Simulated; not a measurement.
# How CdS relaxes around defects on S sites

Host: CdS (wurtzite type, P6_3mc), a cell from the COD. Each run holds one defect in a supercell and relaxes the ions at the host's lattice; DFT with the program (plane waves and PAW, scalar-relativistic, PBE). Charged cells have a uniform background.

```
  defect  cell charge  atoms in the cell  neighbours in the host (Å)  after relaxing (Å)  change (%)  gap on the mesh (eV)
 N for S           -1                 32                4 Cd at 2.54                2.19       -13.9                   0.8
Cl for S           +1                 48                4 Cd at 2.54           2.75–2.77        +8.7                   1.2
As for S           -1                 32                4 Cd at 2.54                2.52        -0.6                   0.3
Se for S            0                 32                4 Cd at 2.54                   ?           ?                     ?
Sb for S           -1                 32                4 Cd at 2.54           2.65–2.67        +4.7                  none
```

(1) Estimate the withheld values for Se for S.

## Answers

(1) after relaxing (Å): 2.62; change (%): +3.1; gap on the mesh (eV): 1.2. The neighbours move outwards for Cl for S (+1), Se for S and Sb for S (-1). They move inwards for N for S (-1). The widest shell is that of Cl for S (+1) (+8.7 %), the tightest that of N for S (-1) (-13.9 %). Over the substituted atoms the rank correlation of the mean distance with the covalent radius of the new atom is 0.40; the charge of the cells differs too.

The perfect cells hold 32 to 48 atoms, so the defects feel their images, and rows with different cells compare less closely. No gap above 0.1 eV remains in the cell of Sb for S (-1), so the state there may be spread over the cell or only partly filled; the count of electrons, a small gap of the host in PBE or the small cell can cause that. The atoms started on their sites, so minima off the site may be missed. Runs in which the defect rebuilt its surroundings (a neighbour moved by more than 0.75 Å, or the shell split) are left out, so the table shows the tamer cases.

Timing: 5 timed runs behind this (inputs of 32 to 48 atoms) took 99 s to 8.3 min of wall time each (median 2.4 min), on 4 threads of various Arm Neoverse and Intel Xeon processors. Launch command of the longest: `dft run input.yaml --threads 4 --pin off --max-ram 10240MiB --backend cpu --events-out ev --progress --plain --runs-dir out`. The machines were shared, and the program was a development build.
